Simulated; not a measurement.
# CuO (Tenorite) (C2/c): single point with PBE

Aim: the single point of CuO (Tenorite) with PBE.

Program: an electronic-structure code. These are calculated values, not measurements. Logs are shortened: lines on timing, memory, paths and dates and some standing lists are left out, and cuts for length are marked.

**1. The crystal as given**

The structure is monoclinic, space group C2/c (No. 15). Conventional cell: a = 4.684 Å, b = 3.423 Å, c = 5.129 Å, α = 90.00°, β = 99.54°, γ = 90.00°. Around Cu (site symmetry -1) lie 4 O at 1.95 to 1.96 Å. O (site symmetry 2) has 4 Cu at 1.95 to 1.96 Å as nearest neighbours.

**2. Single point, PBE**

File input.yaml:

```yaml
crystal:
  lattice:
    - [2.34185, -1.7113, 0.0]
    - [2.34185, 1.7113, 0.0]
    - [-0.8500274268, 0.0, 5.0578693947]
  atoms:
    - { symbol: Cu, position: [0.5, 0.0, 0.5] }
    - { symbol: Cu, position: [0.0, 0.5, 0.0] }
    - { symbol: O, position: [0.4184, 0.5816, 0.75] }
    - { symbol: O, position: [0.5816, 0.4184, 0.25] }
hamiltonian:
  xc: pbe
  pseudopotentials: { kind: paw }
kpoints:
  mp_grid: { grid: [10, 10, 5] }
scf:
  occupations: { method: fermi_dirac, width: 0.05 }
basis:
  ecutwfc: "500 eV"
output:
  forces: true
  stress: true
  eigenvalues: true
```

Potentials or basis: built-in PAW.

Started as:

```sh
dft run input.yaml --threads 2 --pin off --max-ram 5120MiB --backend cpu --events-out ev --progress --plain --runs-dir out
```

Standard output:

```text
Warning: RAYON_NUM_THREADS=2 ignored (pool sized by the plan → 2); use --threads N
Engine: dft, x86_64-unknown-linux-gnu
Pseudopotentials: kind: paw
Pseudopotential: Cu, paw, valence charge 19, recommended cutoff 420 eV (normal), Cu.paw
Pseudopotential: O, paw, valence charge 6, recommended cutoff 420 eV (normal), O.paw
Functional definition: PBE
  parameter kappa = 0.804
  parameter beta = 0.06672455060314922
  exchange = pbe_x(kappa = kappa, mu = beta*pi^2/3)
  correlation = pbe_c(beta = beta)
Crystal: 4 atoms, lattice volume = 40.540 Å³
Basis set: ecut = 500 eV, 1031 PW (Γ), exchange–correlation on 48×48×80 points (8 copies of the dense FFT grid, shifted against one another)
Bands: 30, of which v1, the nominal top of the filled ones, is band 25 counted from 1 (24 counted from 0)
Symmetry: 4 space group operations
Space group: C2/c (ITA 15), of the structure as read, at distance tolerance 3.4e-5 Å
k-points: 141 of 500
Non-local potential: Cu, projectors of the file, l = 0: 3, l = 1: 2, l = 2: 3, l = 3: 1
Non-local potential: O, projectors of the file, l = 0: 2, l = 1: 2, l = 2: 1
PAW form: soft (Blöchl's): semilocal exchange-correlation on the pseudo side does not see the compensation charge
PAW one-centre angular grid: Cu, 590 points (default); XC on 64 Gauss nodes
PAW one-centre angular grid: O, 110 points (default); XC on 64 Gauss nodes
Initial density: superposition of atomic densities (neutral atoms: chi_scale 0, normalization atom), corrected by the library's trained network
Initial wavefunctions: pseudopotential atomic-orbital guess
Functional: x = pbe(κ = 0.804, μ = 0.2195149727645171), c = pbe(β = 0.06672455060314922)
SCF iter   1: F=—  HF=-14382.378726 eV  |F-HF|=—  |Δ(HF+E_count)|=         —  Δρ=5.06e-3  dr2=2.47e-3  ethr=1.77e-3  ⟨swp⟩=5.8  Hψ=14850  notcnv=0
preconditioner: auto → Kerker (q_TF=auto, 2.825 Å⁻¹)  [metal: Δε(μ)=0.011 eV  Ē_g=11.257 eV  σ=0.050 eV  W_gap=0.06  n_scr=20 (ndim 8)  ℏωp=34.0 eV  f_vac=0.000  D(μ)=2.37/eV (n_scr^D=26)]
SCF iter   2: F=—  HF=-14382.378358 eV  |F-HF|=—  |Δ(HF+E_count)|=   3.67e-4  Δρ=2.54e-3  dr2=8.00e-4  ethr=4.94e-6  ⟨swp⟩=2.0  Hψ=7685  notcnv=0
SCF iter   3: F=—  HF=-14382.378227 eV  |F-HF|=—  |Δ(HF+E_count)|=   1.32e-4  Δρ=4.37e-4  dr2=5.04e-5  ethr=1.60e-6  ⟨swp⟩=2.0  Hψ=6615  notcnv=0
SCF iter   4: F=—  HF=-14382.378229 eV  |F-HF|=—  |Δ(HF+E_count)|=   2.56e-6  Δρ=2.04e-4  dr2=1.35e-5  ethr=1.01e-7  ⟨swp⟩=2.3  Hψ=6734  notcnv=0
SCF iter   5: F=—  HF=-14382.378229 eV  |F-HF|=—  |Δ(HF+E_count)|=   2.37e-7  Δρ=1.02e-4  dr2=2.78e-6  ethr=2.70e-8  ⟨swp⟩=2.0  Hψ=6311  notcnv=0
SCF iter   6: F=—  HF=-14382.378229 eV  |F-HF|=—  |Δ(HF+E_count)|=   3.50e-7  Δρ=2.36e-5  dr2=2.10e-7  ethr=5.55e-9  ⟨swp⟩=2.2  Hψ=6317  notcnv=0
SCF iter   7: F=-14382.378230 eV  HF=-14382.378230 eV  |F-HF|=4.34e-9  |Δ(HF+E_count)|=   7.11e-8  Δρ=5.91e-6  dr2=1.09e-8  ethr=2.00e-10  ⟨swp⟩=4.6  Hψ=15924  notcnv=0
SCF 1 converged in 7 iterations: F = -14382.378230 eV  dr2 = 1.09e-8
SCF converged after 7 iterations
Free energy (F): -14382.378230 eV
Harris-Foulkes:  -14382.378230 eV  (|F-HF|=4.34e-9)
Internal energy: -14382.358933 eV  (E = F + TS)
E sigma→0 (E₀):  -14382.368582 eV
Entropy (-TS):   -0.019296 eV (-4.824 meV/atom)
Fermi energy:    12.253778 eV
--- Per-component energies (eV) ---
  E_band       = -854.370925
  E_kinetic    = 942.650477
  E_local      = -9664.129463  (includes V_loc(G=0)·N_el)
  E_nonlocal   = 880.661258
  E_hartree    = 4187.391369
  E_xc         = -323.796368
  E_vxc        = -415.676067  (∫ρ·V_xc dr)
  E_paw        = -3640.810720  (= ΣΔE_a)
  E_vpaw       = -972.657258  (= ΣTr[D̂ρ^β])
  E_aug_tail   = 0.002446  (compensation charges beyond the density's cutoff)
  E_ewald      = -6764.327933
  E_smearing   = -0.019296  (= −TS)
  E_closure    = -0.000000  (closes the sum)
  Σ components = -14382.378230   (vs F -14382.378230, Δ=0.00e0)
--- Forces (eV/Å), atoms counted from 1 ---
  atom   1  Cu     0.00000000    -0.00000000     0.00000000
  atom   2  Cu     0.00000000     0.00000000    -0.00000000
  atom   3  O     -0.00000000    -0.26090673    -0.00000000
  atom   4  O      0.00000000     0.26090673     0.00000000
  max |Σ_I F_I| component: 6.31e-30 eV/Å
--- Stress (GPa, compression-positive) ---
        5.467478      -0.000000      -1.157704
       -0.000000       6.957689       0.000000
       -1.157709       0.000000       4.777549
  P = ⅓ Tr σ = 5.7342 GPa (57.342 kbar)
--- Band table (eV; the first three rows and the last of 141) ---
  k-point 0: bands = ["-100.3387", "-100.3380", "-57.8733", "-57.8731", "-57.8411", "-57.8325", "-57.4278", "-57.4272", "-7.7308", "-6.3936", "4.0434", "6.6577", "7.0562", "8.9292", "9.1083", "9.1156", "9.1765", "9.2697", "9.5455", "9.6326", "9.8659", "10.0335", "10.0933", "10.5885", "12.4578", "13.1944", "13.9434", "18.2475", "20.3777", "25.5728"]
  k-point 1: bands = ["-100.3386", "-100.3381", "-57.8733", "-57.8731", "-57.8403", "-57.8334", "-57.4277", "-57.4273", "-7.6229", "-6.5472", "4.4240", "6.7391", "7.0863", "8.3177", "8.5863", "8.6467", "9.2906", "9.4756", "9.7319", "9.7476", "9.9654", "10.1541", "10.3363", "10.4839", "12.4264", "13.0390", "14.4767", "17.6933", "21.2131", "25.6143"]
  k-point 2: bands = ["-100.3384", "-100.3382", "-57.8732", "-57.8731", "-57.8382", "-57.8355", "-57.4276", "-57.4274", "-7.3246", "-6.9173", "5.4512", "6.8410", "6.9452", "7.1358", "8.2097", "8.2691", "9.4485", "9.5414", "9.8107", "9.8791", "9.9369", "10.1505", "10.6072", "10.7195", "12.3974", "12.6689", "15.5811", "16.7064", "22.9202", "24.8646"]
  k-point 140: bands = ["-100.3371", "-100.3369", "-57.8865", "-57.8852", "-57.8373", "-57.8355", "-57.4363", "-57.4354", "-6.3262", "-6.2154", "5.3725", "5.8828", "6.5751", "6.6592", "7.0363", "7.4256", "9.4042", "9.6954", "9.9862", "10.0061", "10.5118", "10.5221", "10.9086", "11.0032", "11.5638", "12.2118", "16.8638", "18.0344", "20.8824", "21.5769"]
```

Run time: 1.5 s. Hardware: 2 threads of AMD EPYC 9R45 (Zen 5), shared host; peak memory 0.51 GiB.

Results:

```
Free energy            : -14382.3782 eV
Pressure               : 5.7 GPa
Largest force          : 0.261 eV/Å
Band gap on the k mesh : none (metal or under the smearing width)
```

Forces in eV/Å, atoms in the order of the input:
```
Cu   0.000  0.000  0.000
Cu   0.000  0.000  0.000
O    0.000 -0.261  0.000
O    0.000  0.261  0.000
```

Levels at points of the mesh, in eV from the Fermi level:
```tsv
k point	band 23	band 24	band 25	band 26	band 27	band 28
(0.00, 0.00, 0.00)	-2.16	-1.67	0.20	0.94	1.69	5.99
(0.00, -0.50, 0.00)	-1.52	-1.41	0.00	0.25	4.82	6.27
(-0.50, -0.50, 0.00)	-1.66	-1.22	-0.66	1.07	3.30	7.06
```

Caveat: the run has no spin polarisation; semilocal functionals often make such compounds metallic where correlation or magnetic order opens a gap, which also shifts bond lengths. With open d or f shells a metallic result of PBE can be an artefact of self-interaction; +U or a hybrid may open a gap.
